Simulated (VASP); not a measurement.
# InP: an input that fails (molecular dynamics with a thermostat)

InP, F-43m (no. 216), 24 atoms in the cell.

INCAR:
```
  GGA = PS
  PREC = Normal
  ENCUT = 260
  EDIFF = 1E-5
  NELMIN = 4
  NELM = 60
  ALGO = Normal
  LREAL = Auto
  LASPH = True
  ISMEAR = 0
  SIGMA = 0.05
  ISYM = 0
  LWAVE = False
  LCHARG = False
  IBRION = 0
  NSW = 97
  POTIM = 2.0
  TEBEG = 300
  TEEND = 300
  ISIF = 2
  RANDOM_SEED = 877172 0 0
  MDALGO = 7
  KPAR = 2
  NCORE = 4
```

KPOINTS:
```
k-points
0
Monkhorst-Pack
  2 2 1
```

POSCAR:
```
InP
1.0
    0.0000000000      5.8610000000      5.8610000000
    5.8610000000      0.0000000000      5.8610000000
    8.7915000000      8.7915000000      0.0000000000
In P
12 12
Direct
    0.0000000000      0.0000000000      0.0000000000
    0.0000000000      0.0000000000      0.3333333333
    0.0000000000      0.0000000000      0.6666666667
    0.0000000000      0.5000000000      0.0000000000
    0.0000000000      0.5000000000      0.3333333333
    0.0000000000      0.5000000000      0.6666666667
    0.5000000000      0.0000000000      0.0000000000
    0.5000000000      0.0000000000      0.3333333333
    0.5000000000      0.0000000000      0.6666666667
    0.5000000000      0.5000000000      0.0000000000
    0.5000000000      0.5000000000      0.3333333333
    0.5000000000      0.5000000000      0.6666666667
    0.3750000000      0.3750000000      0.2500000000
    0.3750000000      0.3750000000      0.5833333333
    0.3750000000      0.3750000000      0.9166666667
    0.3750000000      0.8750000000      0.2500000000
    0.3750000000      0.8750000000      0.5833333333
    0.3750000000      0.8750000000      0.9166666667
    0.8750000000      0.3750000000      0.2500000000
    0.8750000000      0.3750000000      0.5833333333
    0.8750000000      0.3750000000      0.9166666667
    0.8750000000      0.8750000000      0.2500000000
    0.8750000000      0.8750000000      0.5833333333
    0.8750000000      0.8750000000      0.9166666667
```

Commands:
```
cat potpaw_PBE.64/In/POTCAR potpaw_PBE.64/P/POTCAR > POTCAR
mpirun -np 8 vasp_std > vasp.out
```

VASP stops with:
```
invalid value of MDALGO: ---->  I REFUSE TO CONTINUE WITH THIS SICK JOB ... BYE!!! <----
```

Cause: unknown MDALGO.

The VASP run behind this (24 atoms in its input) lasted 6.5 s of wall time on 8 MPI ranks of Intel Xeon Platinum 8259CL (Skylake/Cascade Lake). The host was shared, so the time is rough.
